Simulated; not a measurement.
**EuCuP (P6_3/mmc): the equilibrium volume**

At what volume is EuCuP (P6_3/mmc) free of pressure?

Program: an electronic-structure code. Level of theory: DFT PBEsol, scalar-relativistic, plane waves, PAW. These are calculated values, not measurements.

1 further run of the same task is left out (it didn't finish).

**1. The starting structure**

It takes space group P6_3/mmc (No. 194, hexagonal). Conventional cell: a = 4.053 Å, b = 4.053 Å, c = 8.317 Å, α = 90.00°, β = 90.00°, γ = 120.00°. Cu (site symmetry -6m2) has 3 P at 2.34 Å as nearest neighbours. Eu (site symmetry -3m) has 6 P at 3.13 Å and 6 Cu at 3.13 Å as nearest neighbours. Around P (site symmetry -6m2) lie 3 Cu at 2.34 Å and 6 Eu at 3.13 Å.

Structure file:

```cif
data_structure
_symmetry_space_group_name_H-M 'P6_3/mmc'
_symmetry_Int_Tables_number 194
_cell_length_a 4.0528
_cell_length_b 4.0528
_cell_length_c 8.3169
_cell_angle_alpha 90.000
_cell_angle_beta 90.000
_cell_angle_gamma 120.000
_cell_volume 118.31
loop_
_atom_site_label
_atom_site_type_symbol
_atom_site_symmetry_multiplicity
_atom_site_Wyckoff_symbol
_atom_site_fract_x
_atom_site_fract_y
_atom_site_fract_z
_atom_site_occupancy
Cu1 Cu 2 d 0.66667 0.33333 0.25000 1
Eu1 Eu 2 a 0.00000 0.00000 0.00000 1
P1 P 2 c 0.66667 0.33333 0.75000 1
```

Starting moments: Eu 7.00 μB.

**2. The first run (PBEsol, 6×6×2 mesh)**

Input file input.yaml:

```yaml
crystal:
  lattice:
    - [4.05279571, 0.0, 0.0]
    - [-2.02639785, 3.50982404, 0.0]
    - [0.0, 0.0, 8.31693253]
  atoms:
    - { symbol: Cu, position: [0.6666666667, 0.3333333333, 0.25] }
    - { symbol: Cu, position: [0.3333333333, 0.6666666667, 0.75] }
    - { symbol: Eu, position: [0.0, 0.0, 0.0], spin: 7.0 }
    - { symbol: Eu, position: [0.0, 0.0, 0.5], spin: 7.0 }
    - { symbol: P, position: [0.6666666667, 0.3333333333, 0.75] }
    - { symbol: P, position: [0.3333333333, 0.6666666667, 0.25] }
basis:
  ecutwfc: 420
kpoints:
  mp_grid: { grid: [6, 6, 2] }
hamiltonian:
  xc: pbesol
scf:
  occupations: { method: gaussian, width: 0.1 }
  lower_state_search: "off"
output:
  forces: true
  stress: true
  eigenvalues: true
  populations: true
  hubbard: { sites: [{ species: Eu, l: f }] }
magnetization:
  spin_polarized: true
```

On the command line:

```
dft run input.yaml --threads 8 --pin off --max-ram 14336MiB --backend cpu --events-out ev --progress --plain --runs-dir out
```

The log of the run:

```text
Warning: RAYON_NUM_THREADS=8 ignored (pool sized by the plan → 8); use --threads N
Eu: projections on atomic orbitals take those of the free atom [Kr 4d10] 4f7 5s2 5p6 5d0 6s2, of charge +0.00 (hamiltonian.pseudopotentials.projection_atoms); the dataset's partial waves leave at most 1.0e-3 of an orbital's norm unspanned inside its sphere
Engine: dft, aarch64-unknown-linux-gnu
Pseudopotentials: kind: paw
Pseudopotential: Cu, paw, valence charge 19, recommended cutoff 420 eV (normal), Cu.paw
Pseudopotential: Eu, paw, valence charge 17, recommended cutoff 420 eV (normal), Eu.paw
Pseudopotential: P, paw, valence charge 5, recommended cutoff 420 eV (normal), P.paw
Functional definition: PBEsol
  exchange = pbesol_x
  correlation = pbesol_c
Crystal: 6 atoms, lattice volume = 118.305 Å³
Basis set: ecut = 420 eV, 2307 PW (Γ), exchange–correlation on 60×60×120 points (8 copies of the dense FFT grid, shifted against one another)
Bands: 58, of which v1, the nominal top of the filled ones, is band 41 counted from 1 (40 counted from 0)
Symmetry: 24 space group operations
Space group: P63/mmc (ITA 194), of the structure as read, at distance tolerance 4.9e-5 Å
Magnetic group: BNS 194.263 (UNI 1493), of the structure as read, at distance tolerance 4.9e-5 Å
k-points: 14 of 72
Non-local potential: Cu, projectors of the file, l = 0: 3, l = 1: 2, l = 2: 3, l = 3: 1
Non-local potential: Eu, projectors of the file, l = 0: 3, l = 1: 2, l = 2: 2, l = 3: 3
Non-local potential: P, projectors of the file, l = 0: 2, l = 1: 2, l = 2: 2
PAW form: soft (Blöchl's): semilocal exchange-correlation on the pseudo side does not see the compensation charge
PAW frozen core: Cu, regenerated for the run's functional, and the local potential with it (the file was generated under x = pbe(κ = 0.804, μ = 0.2195149727645171), c = pbe(β = 0.06672455060314922))
PAW frozen core: Eu, regenerated for the run's functional, and the local potential with it (the file was generated under x = pbe(κ = 0.804, μ = 0.2195149727645171), c = pbe(β = 0.06672455060314922))
PAW frozen core: P, regenerated for the run's functional, and the local potential with it (the file was generated under x = pbe(κ = 0.804, μ = 0.2195149727645171), c = pbe(β = 0.06672455060314922))
PAW one-centre angular grid: Cu, 590 points (default); XC on 64 Gauss nodes
PAW one-centre angular grid: Eu, 590 points (default); XC on 64 Gauss nodes
PAW one-centre angular grid: P, 110 points (default); XC on 64 Gauss nodes
Initial density: superposition of atomic densities (chi_scale 0.1, normalization cell)
Starting moments: Σ|m| = 14 μB on 2 of 6 sites
Initial wavefunctions: pseudopotential atomic-orbital guess
Functional: x = pbesol(κ = 0.804, μ = 0.12345679012345678), c = pbesol(β = 0.046)
SCF iter   1: F=—  HF=-31994.712952 eV  |F-HF|=—  |Δ(HF+E_count)|=         —  Δρ=3.13e-1 (↑3.13e-1 ↓2.40e-1)  dr2=1.04e2  dr2_m=5.56e1  M=14.712 μB ∫|m|=15.546 μB  β_m=1.00  ethr=3.10e-3  ⟨swp⟩=6.5  Hψ=6092  notcnv=0
preconditioner: auto → Kerker (q_TF=auto, 2.567 Å⁻¹)  [metal: Δε(μ)=0.050 eV  Ē_g=8.367 eV  σ=0.100 eV  W_gap=0.27  n_scr=36 (ndim 8)  ℏωp=26.9 eV  f_vac=0.000  D(μ)=5.54/eV (n_scr^D=48)]
spin=Collinear: Kerker preconditioning applied to the charge; magnetization (m = ρ↑ − ρ↓) channel mixes plain (no charge-response kernel on spin).
SCF iter   2: F=—  HF=-31979.867906 eV  |F-HF|=—  |Δ(HF+E_count)|=    1.48e1  Δρ=1.00e-1 (↑1.00e-1 ↓7.06e-2)  dr2=2.15e1  dr2_m=3.48e-1  M=13.587 μB ∫|m|=13.788 μB  β_m=0.30  ethr=3.10e-3  ⟨swp⟩=4.0  Hψ=4822  notcnv=0  defer=135
SCF iter   3: F=—  HF=-31984.515535 eV  |F-HF|=—  |Δ(HF+E_count)|=    4.65e0  Δρ=7.09e-2 (↑7.09e-2 ↓1.98e-2)  dr2=3.14e0  dr2_m=1.96e0  M=14.068 μB ∫|m|=14.568 μB  β_m=1.00  ethr=3.10e-3  ⟨swp⟩=3.3  Hψ=3788  notcnv=0  defer=141
SCF iter   4: F=—  HF=-31987.847423 eV  |F-HF|=—  |Δ(HF+E_count)|=    3.33e0  Δρ=3.73e-2 (↑3.73e-2 ↓1.03e-2)  dr2=1.91e0  dr2_m=2.93e-1  M=14.035 μB ∫|m|=14.391 μB  β_m=1.00  ethr=3.10e-3  ⟨swp⟩=2.8  Hψ=2753  notcnv=0  defer=144
SCF iter   5: F=—  HF=-31992.179122 eV  |F-HF|=—  |Δ(HF+E_count)|=    4.33e0  Δρ=2.01e-1 (↑2.01e-1 ↓1.26e-2)  dr2=4.34e1  dr2_m=1.10e1  M=11.106 μB ∫|m|=11.250 μB  β_m=0.30  ethr=2.33e-3  ⟨swp⟩=4.5  Hψ=4519  notcnv=0  defer=143
SCF iter   6: F=—  HF=-31990.867914 eV  |F-HF|=—  |Δ(HF+E_count)|=    1.31e0  Δρ=3.83e-2 (↑3.83e-2 ↓2.16e-2)  dr2=8.90e-1  dr2_m=7.98e-1  M=13.989 μB ∫|m|=14.264 μB  β_m=1.00  ethr=2.33e-3  ⟨swp⟩=4.1  Hψ=4098  notcnv=0  defer=139
SCF iter   7: F=—  HF=-31991.452018 eV  |F-HF|=—  |Δ(HF+E_count)|=   5.84e-1  Δρ=3.90e-2 (↑3.90e-2 ↓7.07e-3)  dr2=1.81e0  dr2_m=3.59e-1  M=14.063 μB ∫|m|=14.405 μB  β_m=1.00  ethr=1.09e-3  ⟨swp⟩=3.2  Hψ=2905  notcnv=0  defer=149
SCF iter   8: F=—  HF=-31991.956523 eV  |F-HF|=—  |Δ(HF+E_count)|=   5.05e-1  Δρ=2.96e-2 (↑2.96e-2 ↓6.32e-3)  dr2=1.14e0  dr2_m=1.94e-1  M=14.034 μB ∫|m|=14.341 μB  β_m=0.30  ethr=1.09e-3  ⟨swp⟩=2.8  Hψ=2145  notcnv=0  defer=151
Mixer restart at iter 8: flushing history
spin-set hold released at iteration 8 (site moments contracting): the magnetisation degrees of freedom join the quasi-Newton model from the next iteration; the mixer history was flushed
SCF iter   9: F=—  HF=-31992.062871 eV  |F-HF|=—  |Δ(HF+E_count)|=   1.06e-1  Δρ=2.93e-2 (↑2.93e-2 ↓3.95e-3)  dr2=7.47e-1  dr2_m=2.82e-1  M=13.886 μB ∫|m|=14.058 μB  β_m=0.26  ethr=1.09e-3  ⟨swp⟩=3.7  Hψ=3044  notcnv=0  defer=150
SCF iter  10: F=—  HF=-31992.070107 eV  |F-HF|=—  |Δ(HF+E_count)|=   7.24e-3  Δρ=1.19e-2 (↑1.19e-2 ↓3.61e-3)  dr2=2.29e-1  dr2_m=2.73e-2  M=13.991 μB ∫|m|=14.280 μB  β_m=0.34  ethr=9.11e-4  ⟨swp⟩=3.2  Hψ=2611  notcnv=0  defer=147
SCF iter  11: F=—  HF=-31992.158980 eV  |F-HF|=—  |Δ(HF+E_count)|=   8.89e-2  Δρ=5.61e-3 (↑5.61e-3 ↓4.47e-3)  dr2=8.16e-2  dr2_m=2.67e-3  M=13.981 μB ∫|m|=14.251 μB  β_m=0.29  ethr=2.80e-4  ⟨swp⟩=2.3  Hψ=2444  notcnv=0  defer=147
SCF iter  12: F=—  HF=-31992.180970 eV  |F-HF|=—  |Δ(HF+E_count)|=   2.20e-2  Δρ=4.57e-3 (↑4.57e-3 ↓1.38e-3)  dr2=1.39e-2  dr2_m=8.52e-3  M=13.972 μB ∫|m|=14.236 μB  β_m=0.64  ethr=9.95e-5  ⟨swp⟩=2.5  Hψ=2694  notcnv=0  defer=148
SCF iter  13: F=—  HF=-31992.185094 eV  |F-HF|=—  |Δ(HF+E_count)|=   4.12e-3  Δρ=3.74e-3 (↑3.74e-3 ↓4.57e-4)  dr2=1.17e-2  dr2_m=4.52e-3  M=13.975 μB ∫|m|=14.254 μB  β_m=0.82  ethr=1.69e-5  ⟨swp⟩=1.9  Hψ=1899  notcnv=0  defer=148
SCF iter  14: F=—  HF=-31992.184751 eV  |F-HF|=—  |Δ(HF+E_count)|=   3.43e-4  Δρ=2.37e-4 (↑2.37e-4 ↓9.02e-5)  dr2=8.06e-5  dr2_m=1.55e-5  M=13.982 μB ∫|m|=14.288 μB  β_m=0.91  ethr=1.42e-5  ⟨swp⟩=2.1  Hψ=1857  notcnv=0  defer=148
SCF iter  15: F=—  HF=-31992.184774 eV  |F-HF|=—  |Δ(HF+E_count)|=   2.30e-5  Δρ=1.87e-4 (↑1.87e-4 ↓9.11e-5)  dr2=5.56e-5  dr2_m=9.71e-6  M=13.983 μB ∫|m|=14.292 μB  β_m=0.95  ethr=9.82e-8  ⟨swp⟩=2.1  Hψ=2260  notcnv=0  defer=148
SCF iter  16: F=—  HF=-31992.184770 eV  |F-HF|=—  |Δ(HF+E_count)|=   3.85e-6  Δρ=3.17e-5 (↑3.17e-5 ↓2.11e-5)  dr2=2.57e-6  dr2_m=3.06e-7  M=13.983 μB ∫|m|=14.293 μB  β_m=0.85  ethr=6.78e-8  ⟨swp⟩=1.4  Hψ=1708  notcnv=0  defer=148
SCF iter  17: F=—  HF=-31992.184769 eV  |F-HF|=—  |Δ(HF+E_count)|=   2.92e-7  Δρ=3.51e-5 (↑3.51e-5 ↓1.83e-5)  dr2=2.31e-6  dr2_m=2.70e-7  M=13.983 μB ∫|m|=14.294 μB  β_m=0.92  ethr=3.13e-9  ⟨swp⟩=2.2  Hψ=2410  notcnv=0  defer=148
SCF iter  18: F=—  HF=-31992.184769 eV  |F-HF|=—  |Δ(HF+E_count)|=   8.15e-8  Δρ=3.62e-5 (↑3.62e-5 ↓3.34e-6)  dr2=1.52e-6  dr2_m=3.47e-7  M=13.983 μB ∫|m|=14.293 μB  β_m=0.71  ethr=2.81e-9  ⟨swp⟩=1.9  Hψ=2055  notcnv=0  defer=148
SCF iter  19: F=—  HF=-31992.184769 eV  |F-HF|=—  |Δ(HF+E_count)|=   9.60e-8  Δρ=1.08e-5 (↑1.08e-5 ↓3.09e-6)  dr2=1.68e-7  dr2_m=2.67e-8  M=13.983 μB ∫|m|=14.293 μB  β_m=0.86  ethr=1.86e-9  ⟨swp⟩=1.0  Hψ=1477  notcnv=0  defer=148
SCF iter  20: F=-31992.184769 eV  HF=-31992.184769 eV  |F-HF|=7.41e-8  |Δ(HF+E_count)|=  7.89e-10  Δρ=6.77e-6 (↑6.77e-6 ↓1.71e-6)  dr2=6.47e-8  dr2_m=1.09e-8  M=13.983 μB ∫|m|=14.293 μB  ethr=1.22e-10  ⟨swp⟩=12.6  Hψ=7177  notcnv=0
SCF 1 converged in 20 iterations: F = -31992.184769 eV  dr2 = 6.47e-8
SCF converged after 20 iterations
Magnetization: 13.9826 μB (47.9913 up, 34.0087 down)
Absolute magnetization: 14.2961 μB (∫|ρ↑−ρ↓|, with the PAW one-centre terms)
Spin contamination: 0.0632 ħ² per cell (⟨S²⟩ above its minimum at these occupations)
Per-site moments (μB) at R_I (Å): [(-0.005842250801224041, 0.965201611166181), (-0.005842250801224154, 0.965201611166181), (6.720852582728179, 1.291214708367429), (6.720852582728174, 1.291214708367429), (-0.04888624857503424, 0.965201611166181), (-0.04888624857503411, 0.965201611166181)]
Free energy (F): -31992.184769 eV
Harris-Foulkes:  -31992.184769 eV  (|F-HF|=7.41e-8)
Internal energy: -31992.163875 eV  (E = F + TS)
E sigma→0 (E₀):  -31992.174322 eV
Entropy (-TS):   -0.020894 eV (-3.482 meV/atom)
Fermi energy:    12.438346 eV
--- Per-component energies (eV) ---
  E_band       = -811.263839
  E_kinetic    = 1454.236632
  E_local      = -14320.368468  (includes V_loc(G=0)·N_el)
  E_nonlocal   = 1782.274064
  E_hartree    = 6192.389279
  E_xc         = -658.439124
  E_vxc        = -765.328147  (∫ρ·V_xc dr)
  E_paw        = -16924.977376  (= ΣΔE_a)
  E_vpaw       = -1346.855648  (= ΣTr[D̂ρ^β])
  E_aug_tail   = 0.000516  (compensation charges beyond the density's cutoff)
  E_ewald      = -9518.957656
  E_core_change = 1.678259  (= ΣΔE_core)
  E_smearing   = -0.020894  (= −TS)
  E_closure    = 0.000000  (closes the sum)
  Σ components = -31992.184769   (vs F -31992.184769, Δ=0.00e0)
--- Forces (eV/Å), atoms counted from 1 ---
  atom   1  Cu     0.00000000     0.00000000     0.00000000
  atom   2  Cu    -0.00000000    -0.00000000     0.00000000
  atom   3  Eu    -0.00000000     0.00000000    -0.00000000
  atom   4  Eu     0.00000000     0.00000000     0.00000000
  atom   5  P     -0.00000000     0.00000000     0.00000000
  atom   6  P      0.00000000    -0.00000000     0.00000000
  max |Σ_I F_I| component: 3.70e-17 eV/Å
--- Stress (GPa, compression-positive) ---
       -5.034637      -0.000000       0.000000
       -0.000000      -5.034637       0.000000
        0.000000       0.000000      -4.527223
  P = ⅓ Tr σ = -4.8655 GPa (-48.655 kbar)
--- Band table (eV; the first three rows and the last of 28) ---
  k-point 0 ↑: bands = ["-100.3551", "-100.3551", "-57.8820", "-57.8820", "-57.8760", "-57.8760", "-57.8760", "-57.8760", "-28.7131", "-28.7075", "-7.6632", "-7.4385", "-7.3637", "-7.3637", "-7.3472", "-7.3472", "0.9655", "1.8030", "7.4839", "7.8139", "7.8139", "8.0327", "8.0327", "8.6714", "8.9980", "8.9980", "9.1639", "9.1639", "9.2557", "10.4993", "11.7586", "11.7586", "11.7697", "11.7697", "11.9074", "12.0214", "12.1161", "12.1260", "12.1260", "12.1542", "12.1542", "12.1973", "12.1973", "12.2042", "12.2049", "12.4653", "12.5640", "13.2063", "13.2063", "13.6312", "13.9902", "13.9902", "14.4220", "14.4576", "14.4576", "15.7130", "16.4301", "16.4301"]
  k-point 1 ↑: bands = ["-100.3551", "-100.3551", "-57.8820", "-57.8820", "-57.8760", "-57.8760", "-57.8760", "-57.8760", "-28.7103", "-28.7103", "-7.5534", "-7.5534", "-7.3555", "-7.3555", "-7.3555", "-7.3555", "1.3577", "1.3577", "7.9220", "7.9220", "7.9220", "7.9220", "8.2096", "8.2096", "9.0760", "9.0760", "9.0760", "9.0760", "9.5854", "9.5854", "11.7668", "11.7668", "11.7668", "11.7668", "11.9334", "11.9334", "12.1417", "12.1417", "12.1552", "12.1552", "12.1552", "12.1552", "12.2045", "12.2045", "12.5227", "12.5227", "12.5227", "12.5227", "13.7905", "13.7905", "14.7020", "14.7020", "14.7245", "14.7245", "14.7245", "14.7245", "15.8434", "15.8434"]
  k-point 2 ↑: bands = ["-100.3551", "-100.3551", "-57.8820", "-57.8820", "-57.8760", "-57.8760", "-57.8760", "-57.8760", "-28.7096", "-28.7041", "-7.6379", "-7.4428", "-7.4277", "-7.4166", "-7.3802", "-7.3633", "1.2443", "1.8642", "7.7227", "7.7556", "7.7729", "7.9410", "8.1471", "8.7914", "8.8903", "9.0140", "9.1455", "9.2283", "9.2970", "10.4915", "10.5193", "10.8767", "11.3972", "11.4573", "12.0219", "12.0220", "12.1140", "12.1257", "12.1463", "12.1605", "12.1615", "12.1668", "12.1798", "12.1990", "12.2867", "12.3194", "12.3673", "12.4123", "12.7244", "13.8453", "13.9005", "14.8822", "15.2749", "15.5116", "15.8605", "15.9932", "16.1763", "16.3200"]
  k-point 13 ↓: bands = ["-100.3799", "-100.3799", "-57.9023", "-57.9023", "-57.9022", "-57.9022", "-57.9005", "-57.9005", "-25.6786", "-25.6786", "-5.3439", "-5.3439", "-5.3326", "-5.3326", "-5.2348", "-5.2348", "2.3383", "2.3383", "7.1996", "7.1996", "8.5462", "8.5462", "8.5741", "8.5741", "8.8574", "8.8574", "9.1945", "9.1945", "9.2169", "9.2169", "9.4455", "9.4455", "11.0672", "11.0672", "13.1581", "13.1581", "15.8080", "15.8080", "16.2703", "16.2703", "16.3512", "16.3512", "16.6667", "16.6667", "16.7135", "16.7135", "16.7662", "16.7662", "16.8009", "16.8009", "17.2966", "17.2966", "17.3827", "17.3827", "17.6267", "17.6267", "18.5169", "18.5169"]
--- Löwdin populations: 6 sites ---
  site symbol       q [e]    m [muB]
     0     Cu     18.3253    -0.0077
     1     Cu     18.3253    -0.0077
     2     Eu     17.0975     7.0606
     3     Eu     17.0975     7.0606
     4      P      5.3976    -0.0973
     5      P      5.3976    -0.0973
  spilling = 0.004382 (of n_electrons = 82.000000)
--- Occupation matrices: 2 shells (Löwdin-built; ε = 2.00e-2, provisional) ---
  Eu2 f_4F: site group D3d (-3m)
  Eu2 f_4F up     Tr n = 6.7455  λ = 0.943 0.943 0.947 0.973 0.978 0.978 0.985  [3× y(3x2-y2) 0.29 Eu(0.67) | 4× x(x2-3y2) 0.25 Eu(0.50)]
  Eu2 f_4F dn     Tr n = 0.0377  λ = 0.002 0.003 0.005 0.006 0.006 0.008 0.008  [7× z3 0.14 Eu(0.57)]
  Eu3 f_4F: site group D3d (-3m)
  Eu3 f_4F up     Tr n = 6.7455  λ = 0.943 0.943 0.947 0.973 0.978 0.978 0.985  [3× y(3x2-y2) 0.29 Eu(0.67) | 4× x(x2-3y2) 0.25 Eu(0.50)]
  Eu3 f_4F dn     Tr n = 0.0377  λ = 0.002 0.003 0.005 0.006 0.006 0.008 0.008  [7× z3 0.14 Eu(0.57)]
  Tr n, λ and their labels are of the run-group-symmetrised matrices; stabiliser: 24 of 48 elements of G0×{1,Θ} (closed), max defect 5.6e-15 at τ = 4.2e-3
```

Wall time 4.7 s (8 threads of Arm Neoverse V1, shared host); peak memory 0.63 GiB.

Read off: volume 19.718 Å³/atom, pressure -4.87 GPa, no gap, moments in the atoms' spheres Eu 6.72 μB.

(Part 1 of 2 ends here.)
